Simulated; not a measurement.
**SnTe₂Pb: excitons and shallow donors from band masses and screening**

Method: DFT PBE, scalar-relativistic, plane waves, PAW.

Cutoff 420 eV; k points 8×8×6 on the computed 4-atom cell (Γ-centred); Gaussian smearing, width 0.01 eV; no spin polarisation.

Relaxed cell: P4/mmm, a = 4.593 Å, b = 4.593 Å, c = 6.493 Å, α = 90.00°, β = 90.00°, γ = 90.00°, 4 atoms in the primitive cell. Whether it is the stable form of this composition wasn't checked.

The calculation gives a Kohn–Sham gap of 0.14 eV, an electron mass of 0.0963 mₑ and a hole mass of 0.0452 mₑ (harmonic means over x, y, z and over the bands degenerate at each edge), and ε∞ = 38.09 (independent particles, mean of the diagonal). Masses and screening differ among the axes, which the isotropic model averages.

Q: Estimate the binding energy and radius of a Wannier–Mott exciton and of a shallow donor, and say whether the hydrogenic model can hold.

A: The reduced mass is μ = mₙmₕ/(mₙ + mₕ) = 0.0308 mₑ, with mₙ and mₕ the band masses. With E_b = 13.606 eV × μ/ε² and a = 0.529 Å × ε/μ (μ in mₑ) the exciton has E_b = 0.3 meV and a = 655 Å. For a donor μ is the electron mass: 0.9 meV and 209 Å. The exciton's radius is 143 times the shortest lattice vector (4.59 Å), so the continuum picture is reasonable. In a polar crystal the ions screen too, so a state bound more weakly than an optical phonon feels the larger static constant, which lowers the energy and widens the orbit. The other way, the small Kohn–Sham gap and the missing local fields make ε∞ too large and the masses tend to be too light, which underbinds.

Spin-orbit coupling is left out, which matters for the bands of heavy elements.

Time and hardware: 3 of the runs behind this (inputs of 4 atoms) took 16 s to 5.8 min of wall time each, on one thread of Intel Xeon Platinum 8488C (Sapphire Rapids). Of these: PBE single point, 98 s. Launch command: `dft run input.yaml --threads 1 --pin off --max-ram 2560MiB --backend cpu --events-out ev --progress --plain --runs-dir out`. The hosts were shared, and the program was a development build.
